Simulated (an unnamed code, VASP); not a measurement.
# AlAs in VASP and in the unnamed code

The input INCAR:

```
SYSTEM = AlAs
PREC = Accurate
ENCUT = 520
EDIFF = 1E-7
ISMEAR = 0
SIGMA = 0.1
LREAL = .FALSE.
LASPH = .TRUE.
NELM = 80
ALGO = Fast
ISIF = 2
LWAVE = .FALSE.
LCHARG = .FALSE.
GGA = PS
NBANDS = 11
```

The input KPOINTS:

```
regular mesh
0
G
  6 6 6
  0 0 0
```

File POSCAR:

```
AlAs
1.0
    0.0000000000      2.6484560000      2.6484560000
    2.6484560000      0.0000000000      2.6484560000
    2.6484560000      2.6484560000      0.0000000000
Al As
1 1
Direct
    0.5000000000      0.5000000000      0.5000000000
    0.0000000000      0.0000000000      0.0000000000
```

Input for the unnamed code:

```yaml
crystal:
  lattice:
    - [0.0, 2.648456, 2.648456]
    - [2.648456, 0.0, 2.648456]
    - [2.648456, 2.648456, 0.0]
  atoms:
    - { symbol: Al, position: [0.5, 0.5, 0.5] }
    - { symbol: As, position: [0.0, 0.0, 0.0] }
basis:
  ecutwfc: 420
kpoints:
  mp_grid: { grid: [6, 6, 6] }
hamiltonian:
  xc: pbesol
scf:
  occupations: { method: gaussian, width: 0.1 }
output:
  forces: true
  stress: true
  eigenvalues: true
```

Measurements of this composition are mostly on another form, of space group No. 216.

Alike in both runs: task single point; functional PBEsol; k mesh 6 × 6 × 6; occupations gaussian, width 0.1 eV; no spin polarisation.

```csv
,VASP,unnamed code
version,VASP 6.6.1,unnamed code
potentials or method,"VASP PAW PBE potentials, release 64 (Al, As)","scalar-relativistic, plane waves, PAW"
plane-wave cutoff (eV),520,420
valence electrons in the cell,8,18
```

The unnamed code gave:

```
gap on the k mesh at the Fermi level (eV) : none
pressure (GPa)                            : -1.8
```

Problem. Estimate VASP's values.

Solution. gap on the k mesh at the Fermi level (eV): none; pressure (GPa): -1.6.

A gap of «none» marks a metal or a gap that the smearing closes. The functional is the same, so the differences come from potentials, cutoffs and numerics. The two sets of potentials don't hold the same shells in valence.

Caveats: the PAW data sets were made with another functional, which shifts forces and pressure a little (VASP).

Run times:

|  | VASP | unnamed code |
| --- | --- | --- |
| wall time | not given | 0.54 s |
| run on | 1 core | 1 thread |
| processor | Intel Xeon Platinum 8259CL (Skylake/Cascade Lake) | not recorded |
| launch command | `mpirun -np 1 vasp_std > vasp.out` | `dft run input.yaml --threads 1 --pin off --max-ram 1228MiB --backend cpu --events-out ev --progress --plain --runs-dir out` |

Each run was timed once on a shared host, so it is rough. A run may also have computed things that aren't shown. The unnamed code was a development build. These times show the scale of the cost.
